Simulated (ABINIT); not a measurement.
AlP:

```
P Al
1.0
     0.00000    2.72550    2.72550
     2.72550    0.00000    2.72550
     2.72550    2.72550    0.00000
P Al
1 1
Direct
  0.75000 0.75000 0.75000
  0.00000 0.00000 0.00000
```

Program: ABINIT 10.8.3 (patched build). Alike in all runs: no spin polarisation; cell as given. Hardware: 4 MPI ranks on Arm Neoverse V1, on a shared host.

Order these runs on this cell by their wall time, lowest first.
A. task single point; level PBE; potentials or basis PseudoDojo NC SR PBE v0.4.1 standard; k mesh 6 × 6 × 6; cutoff (eV) 435; smearing fermi-dirac 0.05 eV
B. task single point; level PBE-EpsX; potentials or basis SPMS NC PBE v1.0; k mesh 8 × 8 × 8; cutoff (eV) 381; smearing fermi-dirac 0.05 eV; most SCF steps 60; thinning of the exchange mesh (fockdownsampling) 2 × 2 × 2; dielectric constant that sets the share 8.2606
C. task dielectric tensor; level PBE; potentials or basis PseudoDojo NC SR PBE v0.4.1 standard; k mesh 4 × 4 × 4, with 4 shifts; cutoff (eV) 435; smearing fixed; stop of the response cycle (tolvrs) 1e-08; acoustic sum rule (asr) 2

A (2.6 s), C (18 s), B (310 s).
